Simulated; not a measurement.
## YAlSi: computed properties

All numbers below come from DFT PBEsol, scalar-relativistic, plane waves, PAW.

Settings: cutoff 420 eV, Γ-centred mesh 10×10×6 on the computed 6-atom cell, Gaussian smearing of 0.10 eV; no spin polarisation.

The structure is relaxed at this level of theory with its symmetry kept. Whether it is the stable form of this composition wasn't checked.

```cif
data_structure
_symmetry_space_group_name_H-M 'P 1'
_symmetry_Int_Tables_number 1
_cell_length_a 5.4729
_cell_length_b 5.4729
_cell_length_c 5.6705
_cell_angle_alpha 90.000
_cell_angle_beta 90.000
_cell_angle_gamma 137.396
_cell_volume 114.98
loop_
_atom_site_label
_atom_site_type_symbol
_atom_site_fract_x
_atom_site_fract_y
_atom_site_fract_z
_atom_site_occupancy
Y1 Y 0.69533 0.30467 0.75000 1
Y2 Y 0.30467 0.69533 0.25000 1
Al1 Al 0.00000 0.00000 0.50000 1
Al2 Al 0.00000 0.00000 0.00000 1
Si1 Si 0.40101 0.59899 0.75000 1
Si2 Si 0.59899 0.40101 0.25000 1
```

```
Space group                                                       : Cmcm (No. 63)
Volume per atom                                                   : 19.16 Å³
Formation energy from the elements' standard states (uncorrected) : -0.689 eV/atom
Kohn–Sham band gap                                                : none (metal)
Density of states at the Fermi level                              : 1.95 states/eV per cell
Löwdin character within 0.5 eV of the Fermi level                 : Y 4d 48 %, Si 3p 28 %, Al 3p 11 %
Bulk modulus                                                      : 94 GPa
Its pressure derivative                                           : 4.1
Bader charges (e)                                                 : Y (2 in the cell) 1.38, Al (2 in the cell) 0.70, Si (2 in the cell) -2.08
```

Cost: 9 of the runs behind this took 0.42 s to 2.7 min of wall time each (median 87 s), on 1 to 4 threads of AMD EPYC 9R45 (Zen 5) or Arm Neoverse V1 (where recorded). For example: PBEsol cell relaxation, 25 s on one thread; PBEsol fixed-volume relaxation (4 runs), 87 to 96 s each on one thread; PBEsol single point, 2.7 min on one thread. The times give a sense of scale, and aren't a controlled comparison. Some hosts were shared, so the times are rough. The program was a development build.
